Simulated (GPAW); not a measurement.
Wanted: an ASE script for a GPAW 26.7.0 run.

```yaml
Task: relaxation of cell and atoms
Functional: PBEsol
Potentials_or_basis: PAW data sets generated in the run's folder for this functional
Cutoff: 800 eV
Basis: pw
k_mesh: 13 × 13 × 13
Occupations: fermi-dirac, width 0.05 eV
Spin: no spin polarisation
Maxiter: 150
Optimizer: BFGS
Fmax: 0.02 eV/Å
Max_steps: 60
Convergence: density=1e-05 forces=0.0001
```

C:

```
CELL_PARAMETERS angstrom
0.00000 1.78337 1.78337
1.78337 0.00000 1.78337
1.78337 1.78337 0.00000
ATOMIC_POSITIONS crystal
C 0.75000 0.75000 0.75000
C 0.50000 0.50000 0.50000
```

This isn't the form of C at room conditions, which is graphite.

These files were run (other wordings do the same):

run.py

```python
from ase import Atoms
from ase.filters import FrechetCellFilter
from ase.io import write
from ase.optimize import BFGS
from gpaw import GPAW, PW, setup_paths

setup_paths.insert(0, '.')

atoms = Atoms(['C', 'C'],
              cell=[[0.0, 1.78337, 1.78337],
                    [1.78337, 0.0, 1.78337],
                    [1.78337, 1.78337, 0.0]],
              scaled_positions=[[0.75, 0.75, 0.75],
                                [0.5, 0.5, 0.5]],
              pbc=True)

calc = GPAW(mode=PW(800),
            xc='PBEsol',
            kpts={'size': (13, 13, 13), 'gamma': True},
            occupations={'name': 'fermi-dirac', 'width': 0.05},
            nbands=11,
            convergence={'density': 1e-05, 'forces': 0.0001},
            maxiter=150,
            txt='gpaw.txt')
atoms.calc = calc
opt = BFGS(FrechetCellFilter(atoms), trajectory='relax.traj', logfile='-')
done = opt.run(fmax=0.02, steps=60)
calc.write('gs.gpw')
write('result.traj', atoms)
print('Converged:', done)
print('Cell:', atoms.cell.cellpar().round(4))
print('Volume:', round(atoms.get_volume(), 4))
print(atoms.get_scaled_positions().round(5))
```

Potentials or basis: PAW data sets generated in the run's folder for this functional, pw.

Run with:

```bash
$ gpaw-setup -f PBEsol C
$ OMP_NUM_THREADS=1 python run.py
```

It gave:

| Quantity | Value |
| --- | --- |
| Relaxed volume | 5.61 Å³/atom |
| Relaxed cell | a = 2.512 Å, b = 2.512 Å, c = 2.512 Å, α = 60.00°, β = 60.00°, γ = 60.00° |
| Space group after relaxing (to 0.05 Å) | Fd-3m (No. 227) |
| Energy gained by relaxing | 0.8 meV/atom |
| Ionic steps | 3 |
| Pressure after relaxing | 0.0 GPa |
| Band gap on the k mesh | 4.04 eV, indirect (least direct gap 5.58 eV) |

Caveat: the real-space grid changes only in steps as the cell moves; an odd mesh through Γ misses points on the zone boundary, where band edges often lie.

Wall time 27 s on 1 thread of Arm Neoverse V2, on a shared host, peak memory 0.16 GiB.
